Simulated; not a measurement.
A plane-wave DFT run (scalar-relativistic PAW potentials unless the input names others): input and command.

```yaml
crystal:
  lattice:
    - [4.3627893308, 0.0, 0.0]
    - [-2.1813946654, 3.7782863918, 0.0]
    - [0.0, 0.0, 7.794274541]
  atoms:
    - { symbol: Li, position: [0.0, 0.0, 0.25] }
    - { symbol: Li, position: [0.0, 0.0, 0.75] }
    - { symbol: Li, position: [0.3333333333, 0.6666666667, 0.5847183497] }
    - { symbol: Li, position: [0.6666666667, 0.3333333333, 0.0847183497] }
    - { symbol: Li, position: [0.3333333333, 0.6666666667, 0.9152816503] }
    - { symbol: Li, position: [0.6666666667, 0.3333333333, 0.4152816503] }
    - { symbol: As, position: [0.3333333333, 0.6666666667, 0.25] }
    - { symbol: As, position: [0.6666666667, 0.3333333333, 0.75] }
basis:
  ecutwfc: 420
kpoints:
  mp_grid: { grid: [6, 6, 4] }
hamiltonian:
  xc: pbe
  hubbard: { sites: [{ species: As, l: f, u_eff: 30.0 }] }
scf:
  occupations: { method: gaussian, width: 0.02 }
  max_iter: 100
output:
  forces: true
  eigenvalues: true
  stress: true
```

```bash
dft run input.yaml --threads 1 --pin off --max-ram 2560MiB --backend cpu --events-out ev --progress --plain --runs-dir out
```

**Question.** Will this input run?

**Answer.** The program refuses it, because of a U on a shell that isn't there (hamiltonian.hubbard: not typed → {"sites": [{"species": "As", "l": "f", "u_eff": 30.0}]}). Without that key it is accepted.

Abridged log:
```
Error: inconsistent input (hamiltonian.hubbard.sites[].l, hamiltonian.hubbard.sites[].shell): the file of As doesn't list 4f, and it can't be added: PBE doesn't bind the shell 4f of the free atom, whose level lies at +1.10 eV. Type an atom or ion with it (hamiltonian.pseudopotentials.projection_atoms), take another file or name another shell
```